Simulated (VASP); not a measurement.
SrSi3Au:

```
Au Sr Si
1.0
    -2.21381    2.21381    4.95485
     2.21381   -2.21381    4.95485
     2.21381    2.21381   -4.95485
Au Sr Si
1 1 3
Direct
  0.63324 0.63324 0.00000
  0.99907 0.99907 0.00000
  0.75583 0.25583 0.50000
  0.25583 0.75583 0.50000
  0.37854 0.37854 0.00000
```

The cell is a database's computed one.

* Program: VASP 6.6.1
* Task: relaxation of cell and atoms
* Functional: PBE
* Dispersion: TS
* Potentials or basis: VASP PAW PBE potentials, release 64 (Au, Sr_sv, Si)
* Cutoff: 600 eV
* k mesh: 9 × 9 × 9
* Occupations: fermi-dirac, width 0.05 eV
* Spin: no spin polarisation

At the start: pressure -3.2 GPa; volume 19.43 Å³/atom.

Where does the relaxation end?

Over 10 steps the energy falls by 8.5 meV/atom and the volume is 18.69 Å³/atom (-3.8 %); space group I4mm (No. 107, to 0.05 Å).

Step by step:
| step | energy change (eV) | largest force (eV/Å) | pressure (GPa) | volume (Å³) |
| --- | --- | --- | --- | --- |
| 1 | 0.0000 | 0.1865 | -3.17 | 97.13 |
| 2 | -0.0307 | 0.2253 | 1.84 | 91.83 |
| 3 | -0.0391 | 0.2177 | 0.14 | 93.44 |
| 4 | -0.0391 | 0.2172 | 0.07 | 93.52 |
| 5 | -0.0413 | 0.0838 | 0.03 | 93.49 |
| 6 | -0.0417 | 0.0146 | 0.01 | 93.48 |
| 7 | -0.0422 | 0.0144 | -0.02 | 93.49 |
| 8 | -0.0423 | 0.0442 | -0.04 | 93.50 |
| 9 | -0.0425 | 0.0100 | 0.04 | 93.43 |
| 10 | -0.0425 | 0.0077 | 0.04 | 93.43 |

Final structure:
```
Au Sr Si
1.0
    -2.17923    2.17923    4.91811
     2.17923   -2.17923    4.91811
     2.17923    2.17923   -4.91811
Au Sr Si
1 1 3
Direct
  0.63028 0.63028 0.00000
  0.99872 0.99872 0.00000
  0.75680 0.25680 0.50000
  0.25680 0.75680 0.50000
  0.37990 0.37990 0.00000
```

Caveat: atom-pairwise D2, TS and ULG terms overbind metals; pairwise dispersion overbinds metals, which lowers pressure and volume.

Timing: the VASP run behind this (5 atoms in its input) needed 15 min (wall time) on one MPI rank of AMD EPYC 9R45 (Zen 5). Command: `mpirun -np 1 vasp_std > vasp.out`. The host was shared, so the time is rough.
